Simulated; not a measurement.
## H interstitial in LaScSi

Computed with a plane-wave PAW code (scalar-relativistic, PAW set soft_2): PBEsol, no spin polarisation, 420 eV cutoff, k-mesh 3×3×3.

The relaxed host crystal (no gap at this level of theory):

```cif
data_structure
_symmetry_space_group_name_H-M 'P 1'
_symmetry_Int_Tables_number 1
_cell_length_a 8.5215
_cell_length_b 8.5215
_cell_length_c 8.5215
_cell_angle_alpha 150.917
_cell_angle_beta 150.917
_cell_angle_gamma 41.598
_cell_volume 145.88
loop_
_atom_site_label
_atom_site_type_symbol
_atom_site_fract_x
_atom_site_fract_y
_atom_site_fract_z
_atom_site_occupancy
La1 La 0.32249 0.32249 0.00000 1
La2 La 0.67751 0.67751 0.00000 1
Sc1 Sc 0.50000 0.00000 0.50000 1
Sc2 Sc 0.00000 0.50000 0.50000 1
Si1 Si 0.11822 0.11822 0.00000 1
Si2 Si 0.88178 0.88178 0.00000 1
```

Supercell of 30 atoms, rows of the matrix [[1,-2,-1],[2,1,3],[-2,0,-1]] times the cell vectors; H interstitial at (0.250, 0.750, 0.500) in fractions of the cell above. Atoms are relaxed at the host's cell, from a start shaken by 0.05 Å near the defect.

Distances from the added H (Å), by shell of the perfect crystal:

| shell | perfect crystal | relaxed, charge 0 |
| --- | --- | --- |
| 4 La | 2.43 | 2.39 |
| 4 Si | 3.00 | 3.04 |

| charge | gap of the cell on the mesh (eV) |
| --- | --- |
| 0 | 0.00 |

Formation energy of the neutral defect: -0.89 eV, taking atoms from and to the elements' standard states (no corrections for gases), so it belongs to those chemical potentials alone.

A negative value doesn't mean that the atoms enter by themselves: with the elements as reservoirs, compounds of them would form first.

Caveats: small supercell, so energies and levels can be off by tenths of an eV; one random start near the defect, so other minima are possible.

Wall times, where recorded: PBEsol single point (30 atoms), 9.3 s; PBEsol cell relaxation (6 atoms), 28 s; PBEsol relaxation (31 atoms), 2.8 min. They ran on 8 threads of Arm Neoverse V1. Launch command: `dft run input.yaml --threads 8 --pin off --max-ram 14336MiB --backend cpu --events-out ev --progress --plain --runs-dir out`. Each time covers all that its run computed. The machines were shared with other jobs. The program was a development build.
